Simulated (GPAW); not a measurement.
The system is TaSe2.

```
Ta Se
1.0
     3.50985    0.00000    0.00000
    -1.75492    3.03962    0.00000
     0.00000    0.00000    6.59960
Ta Se
1 2
Direct
  0.00000 0.00000 0.00000
  0.33333 0.66667 0.24661
  0.66667 0.33333 0.75339
```

The cell is a database's computed one.

| Quantity | Value |
| --- | --- |
| Program | GPAW 26.7.0 |
| Task | relaxation of cell and atoms |
| Functional | PBE |
| Dispersion | D4 |
| Potentials or basis | GPAW PAW data sets (gpaw-data 1.2.1) |
| Cutoff | 600 eV |
| Basis | pw |
| k mesh | 9 × 9 × 4 |
| Occupations | fermi-dirac, width 0.05 eV |
| Spin | no spin polarisation |

At the start: pressure -0.9 GPa; volume 23.47 Å³/atom.

Q: Where does the relaxation end?

A: Over 12 steps the energy falls by 20.4 meV/atom and the volume is 21.43 Å³/atom (-8.7 %); space group P-3m1 (No. 164, to 0.05 Å).

The path:
```tsv
step	energy change (eV)	largest force (eV/Å)	pressure (GPa)	volume (Å³)
1	0.0000	0.3370	-0.85	70.41
2	-0.0046	0.2863	-1.01	70.28
3	-0.0294	0.0941	-1.92	68.74
4	-0.0341	0.1091	-1.64	68.09
5	-0.0409	0.0207	-0.40	66.68
6	-0.0423	0.0567	0.06	66.46
7	-0.0438	0.1354	0.46	66.25
8	-0.0466	0.2113	0.86	65.87
9	-0.0523	0.2746	1.27	65.06
10	-0.0576	0.2256	1.11	64.34
11	-0.0604	0.0990	0.47	64.20
12	-0.0612	0.0069	0.01	64.28
```

Final structure:
```
CELL_PARAMETERS angstrom
3.44888 0.00000 0.00000
-1.72444 2.98682 0.00000
0.00000 0.00000 6.23995
ATOMIC_POSITIONS crystal
Ta 0.00000 0.00000 0.00000
Se 0.33333 0.66667 0.26782
Se 0.66667 0.33333 0.73218
```

Caveat: the real-space grid changes only in steps as the cell moves.

Run time: the PBE+D4 cell relaxation behind this (3 atoms in its input) took 14 min (wall time) on one thread of Arm Neoverse V1. The host was shared with other jobs.
